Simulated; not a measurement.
## Polymorphs of Sc2Al

The calculation used DFT r2SCAN, scalar-relativistic, plane waves, PAW. Settings: cutoff 500 eV, Γ-centred meshes no coarser than 0.19 Å⁻¹ for metals and 0.3 Å⁻¹ for insulators (2π included), Gaussian smearing.

Temperature and zero-point effects are left out. The comparison covers the computed candidates alone. The k mesh leaves about 4 meV/atom of noise in metals. No run is spin-polarised.

| # | started from | space group | atoms | V (Å³/atom) | ΔE (meV/atom) | gap on mesh (eV) |
| --- | --- | --- | --- | --- | --- | --- |
| 1 | database cell | P6_3/mmc (No. 194) | 6 | 21.3 | 0 | 0.00 |
| 2 | MoSi2 (C11b) type, changed | I4/mmm (No. 139) | 3 | 21.3 | 59 | 0.00 |
| 3 | CaCl2 type, changed | Immm (No. 71) | 3 | 22.9 | 323 | 0.00 |
| 4 | cubic Laves (C15) type | Fd-3m (No. 227) | 6 | 22.1 | 610 | 0.00 |

The lowest structure: Space group P6_3/mmc (No. 194), hexagonal, a = 4.888 Å, c = 6.163 Å. Sc on Wyckoff site a (2 atoms of the primitive cell) has 8 Sc at 3.08–3.22 Å and 6 Al at 3.22 Å; Sc on Wyckoff site d (2 atoms of the primitive cell) has 3 Al at 2.82 Å, 2 Al at 3.08 Å and 6 Sc at 3.22 Å; Al has 3 Sc at 2.82 Å and 8 Sc at 3.08–3.22 Å. Its energy against the elements is -0.40 eV/atom. Energies over the elements count from the lowest elemental structures computed at the same level, with no empirical corrections.

```cif
data_structure
_symmetry_space_group_name_H-M 'P6_3/mmc'
_symmetry_Int_Tables_number 194
_cell_length_a 4.8880
_cell_length_b 4.8880
_cell_length_c 6.1633
_cell_angle_alpha 90.000
_cell_angle_beta 90.000
_cell_angle_gamma 120.000
_cell_volume 127.53
loop_
_atom_site_label
_atom_site_type_symbol
_atom_site_symmetry_multiplicity
_atom_site_Wyckoff_symbol
_atom_site_fract_x
_atom_site_fract_y
_atom_site_fract_z
_atom_site_occupancy
Sc1 Sc 2 a 0.00000 0.00000 0.00000 1
Sc2 Sc 2 d 0.33333 0.66667 0.75000 1
Al1 Al 2 c 0.33333 0.66667 0.25000 1
```

The second: Space group I4/mmm (No. 139), tetragonal, a = 3.143 Å, c = 12.907 Å. Sc is coordinated by 4 Al at 2.98 Å, 4 Sc at 3.14 Å and 4 Sc at 3.34 Å (next Sc at 3.96 Å); around Al lie 8 Sc at 2.98 Å and 4 Al at 3.14 Å.

Run times: 9 of the runs behind this needed 4.1 s to 21 min of wall time each (median 68 s), on 1 to 2 threads of various Arm Neoverse and Intel Xeon processors (where recorded). Launch command of the longest: `dft run input.yaml --threads 1 --pin off --max-ram 3072MiB --backend cpu --events-out ev --progress --plain --runs-dir out`. Some hosts were shared, so the times are rough. The program was a development build.
